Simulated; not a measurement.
Something may be wrong with this calculation of TaSe2.

run.py

```python
import json

import ase.io
import numpy as np

import dft as az

atoms = ase.io.read("POSCAR", format="vasp")

calculation = (
    az.Crystal.from_ase(atoms)
    .calculation()
    .kpoints(5, 5, 2)
    .functional("hf")
    .pseudopotentials(kind="nc")
    .scf(max_iterations=80)
    .mixing(algorithm="anderson", preconditioner="none", beta=1.0, ndim=1)
    .occupations(method="gaussian", width=0.02)
    .forces()
    .stress()
    .band_table(publish=True)
)
outcome = calculation.run(threads=2, events_out="events.jsonl")

report = outcome.report
for line in open("events.jsonl"):
    event = json.loads(line)
    if event["event"] == "scf_iter":
        d = event["data"]
        print(f"SCF {d['iter']:3d}  HF = {d['harris_foulkes_ev']:.6f} eV  dr2 = {d['dr2_ev']:.2e} eV")
    elif event["event"] in ("relax_step", "md_step"):
        d = event["data"]
        print(f"{event['event']} {d['step']:3d}  E = {d['lagrangian_ev']:.6f} eV")
np.set_printoptions(precision=5, suppress=True, linewidth=110)
print("converged:", report["converged"], "after", report["n_iterations"], "iterations")
print(f"free energy {report['free_energy_ev']:.6f} eV, Fermi level {report['fermi_energy_ev']:.4f} eV")
for key in ("band_edges_ev", "magnetization_mub", "site_moments_mub", "site_moments_nc_mub", "forces_ev_ang",
                "stress_gpa"):
    if report.get(key) is not None:
        print(key, np.array(report[key]), sep="\n")
```

Contents of POSCAR:

```
TaSe2
1.0
    3.5098476785      0.0000000000      0.0000000000
   -1.7549238393      3.0396172530      0.0000000000
    0.0000000000      0.0000000000      6.5995988500
Ta Se
1 2
Direct
    0.0000000000      0.0000000000      0.0000000000
    0.3333333333      0.6666666667      0.2466072700
    0.6666666667      0.3333333333      0.7533927300
```

Potentials or basis: NC or PseudoDojo by element.

Run with:

```bash
$ python run.py
```

Output:

```text
DeckWarning: basis.ecutwfc = 1170.089609 eV, auto-derived from the records' recommended cutoffs: set by Se (normal level)
DeckWarning: output.stress: scf.convergence.dr2_threshold = 1e-7 eV (the SCF's general default) is looser than the 3e-10 eV advised for a printed stress (1e-10 eV for each atom of the cell: 3). What an SCF threshold leaves in a stress goes as its square root, and in the free energy as the threshold itself, and one threshold admits the most on a small cell: of the crystals measured, under no hybrid functional and no lock of the mo [...]
DeckWarning: output.stress: scf.exx.energy_threshold = 1e-6 eV is looser than the 3e-8 eV advised for a stress under a hybrid functional (1e-8 eV for each atom of the cell: 3). Every SCF of the exchange loop can meet its threshold on dr2 while the loop round them stops early: no threshold on dr2 bounds what that leaves in the stress. Set scf.exx.energy_threshold to 3e-8 eV or tighter. The threshold is the loop's pass mark: a loop [...]
PlacementWarning: RAYON_NUM_THREADS=2 ignored (pool sized by the plan → 2); use plan(threads=…)
Traceback (most recent call last):
  File "run.py", line 23, in <module>
  [frames inside libraries left out]
dft.NonConvergedError: did not converge after 80 iterations: dr2 = 1.86e4 (threshold 1.00e-7), under the density mixer `anderson`; this SCF is the semilocal warm-up of a hybrid solve, ahead of its exchange loop; raise `scf.max_iter`, which need not help a stalled SCF, or adjust the mixing (`scf.mixing`) or, under a smearing, its width (`scf.occupations.width`, in either direction: another width is another result); this SCF holds its density and magnetisation to the symmetry operations that it keeps, and cannot end on a state that breaks one of them: if the state sought breaks one, re-run with `crystal.symmetry.detect: false`, without `crystal.symmetry.time_reversal: true`, on a non-collinear deck whose state breaks time reversal, with `crystal.symmetry.time_reversal: false` beside it (there exact exchange or a DFT+U term alone can polarise the run; a magnetic state wants starting moments), where the deck allows it (that run may end on another state, and need not converge either)
```

**Question.** How did it end, and where is the flaw?

**Answer.** No converged result was reached. The input holds a flaw that was put in on purpose: mixing far too strong (scf.mixing = algorithm anderson, beta 1.0, ndim 1, preconditioner none).

Cost: the run behind this (3 atoms in its input) lasted 57 s of wall time on 2 threads of Arm Neoverse V1. The host was shared, so the time is rough. The program was a development build.
